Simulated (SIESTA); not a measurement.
## SrFeO3 in SIESTA: tuning mpi ranks

Input of the first run (mpi ranks 1); the others differ in this setting and in those tied to it:

SrFeO3.fdf

```
SystemName                      SrFeO3
SystemLabel                     SrFeO3
NumberOfSpecies                 3
NumberOfAtoms                   5
%block ChemicalSpeciesLabel
  1  38 Sr
  2  26 Fe
  3   8 O
%endblock ChemicalSpeciesLabel

LatticeConstant                 1.0 Ang
%block LatticeVectors
     3.8288137933     0.0000000000     0.0000000000
     0.0000000000     3.8288137933     0.0000000000
     0.0000000000     0.0000000000     3.8288137933
%endblock LatticeVectors
AtomicCoordinatesFormat         Fractional
%block AtomicCoordinatesAndAtomicSpecies
     0.0162240000    -0.0064260000    -0.0068800000  1  Sr
     0.5033720000     0.4948620000     0.5002650000  2  Fe
     0.5099460000     0.5052110000    -0.0151270000  3  O
     0.5166690000     0.0001680000     0.4908630000  3  O
     0.0206580000     0.5058890000     0.5052630000  3  O
%endblock AtomicCoordinatesAndAtomicSpecies

%block kgrid.MonkhorstPack
    5   0   0  0.0
    0   5   0  0.0
    0   0   5  0.0
%endblock kgrid.MonkhorstPack
XC.Functional                   VDW
XC.Authors                      BH
PAO.BasisSize                   DZP
PAO.EnergyShift                 0.003 Ry
Mesh.Cutoff                     800 Ry
Spin                            polarized
%block DM.InitSpin
    1   0.000
    2   3.000
    3   0.000
    4   0.000
    5   0.000
%endblock DM.InitSpin
OccupationFunction              FD
ElectronicTemperature           0.05 eV
MaxSCFIterations                100
SCF.MustConverge                false
SCF.Mixer.Method                Pulay
SCF.Mixer.Weight                0.1
SCF.Mixer.History               10
SCF.DM.Tolerance                5.0e-05
SCF.H.Tolerance                 1.0e-03 eV
WriteForces                     true
Charge.Mulliken                 end
%block PAO.Basis
  Sr 5
  n=4 0 2
    3.897 0.000
  n=5 0 2
    9.500 0.000
  n=4 1 2
    4.631 0.000
  n=5 1 1
    9.500
  n=4 2 1
    7.000
  Fe 5
  n=3 0 2
    2.625 0.000
  n=4 0 2
    7.580 0.000
  n=3 1 2
    2.943 0.000
  n=4 1 1
    7.580
  n=3 2 2
    4.849 0.000
%endblock PAO.Basis
```

Potentials or basis: PseudoDojo 0.4 standard (PBE files), DZP (energy shift 0.003 Ry; two zetas on semicore shells; d shell added on Sr).

The run is started by

```bash
$ siesta < SrFeO3.fdf > SrFeO3.out 2>&1
```

The cell isn't the ideal one: atoms moved at random, drawn with an rms of 0.05 Å.

The cell is a database's computed one.

Hardware: Arm Neoverse N1.

Task: The values tried are 1, 2, 4, 8, 16, 32. Which gives the shortest run?

Result: Fastest here: 32 (49 s); slowest of those that converged: 1 (500 s). These are single runs, one after another on one machine, so differences under about a fifth mean little.

```tsv
mpi ranks	energy less the last converged row (meV/atom)	SCF cycles	wall time (s)
1	0.00	18	500
2	0.00	18	270
4	0.00	18	150
8	0.00	18	93
16	0.00	18	63
32	0.00	18	49
```

Caveat: a cell with one magnetic atom can't hold antiferromagnetic order, which such compounds often take.
